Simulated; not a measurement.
I need a convergence test of the k-point mesh of W2C, space group Pnnm. Use the DFT code, driven from Python. Use (first run): PBEsol, PAW, cutoff 510 eV, 2×2×3 k-points, Fermi-Dirac smearing of 0.15 eV. The script varies spacing (1/A): 0.8, 0.6, 0.5, 0.4, 0.33.

Contents of `w2c.cif`:
```cif
data_W2C
_cell_length_a 4.740195
_cell_length_b 5.295848
_cell_length_c 3.033655
_cell_angle_alpha 90.00000
_cell_angle_beta 90.00000
_cell_angle_gamma 90.00000
_symmetry_space_group_name_H-M 'P 1'
_symmetry_Int_Tables_number 1
loop_
_symmetry_equiv_pos_as_xyz
'x, y, z'
loop_
_atom_site_label
_atom_site_type_symbol
_atom_site_fract_x
_atom_site_fract_y
_atom_site_fract_z
W1 W    0.257350    0.160014    0.500000
W2 W    0.757350    0.339986    0.000000
W3 W    0.242650    0.660014    0.000000
W4 W    0.742650    0.839986    0.500000
C5 C    0.000000    0.000000    0.000000
C6 C    0.500000    0.500000    0.500000
```

`w2c_kconv.py`:
```python
"""Convergence of W2C with the k-point mesh."""

import dft as az
from ase.io import read
import pandas as pd

atoms = read("w2c.cif")
structure = az.Crystal.from_ase(atoms)

model = (
    structure.calculation()
    .functional("PBEsol")
    .occupations("fermi_dirac", width=0.15)
    .basis(510)
)

rows = []
for value in [0.8, 0.6, 0.5, 0.4, 0.33]:
    report = model.kpoints(spacing=value).run().report
    rows.append((value, report["free_energy_ev"] / len(report["lattice"]["sites"]), report["n_iterations"], report["n_kpoints"]))

table = pd.DataFrame(rows, columns=["spacing (1/A)", "F/atom (eV)", "iterations", "k-points"])
print(table.round(5).to_string(index=False))

# differences from the last row
for row in rows[:-1]:
    shift = 1000 * (row[1] - rows[-1][1])
    print(f"{row[0]}: {shift:+.2f} meV/atom" + ("  (within 1 meV)" if abs(shift) < 1 else ""))
```

```console
$ python w2c_kconv.py
 spacing (1/A)  F/atom (eV)  iterations  k-points
          0.80  -6919.97833           6         8
          0.60  -6920.01534           6        12
          0.50  -6920.02687           6        12
          0.40  -6920.02715           6        24
          0.33  -6920.03355           6        36
0.8: +55.23 meV/atom
0.6: +18.22 meV/atom
0.5: +6.68 meV/atom
0.4: +6.40 meV/atom
```

What to keep in mind:
- The run is spin-unpolarised.
- A Fermi-Dirac width this large means warm electrons, whose thermal share enters the free energy.
- Spin-orbit coupling, which matters for elements this heavy, is left out.
- The structure comes from a database of computed cells and needn't be a stable or known phase.
- Shifts are counted from the finest mesh, which is itself no proven limit.
- The whole script took 13 s on 1 thread of Arm Neoverse V2 (shared host), peak memory 0.53 GiB.
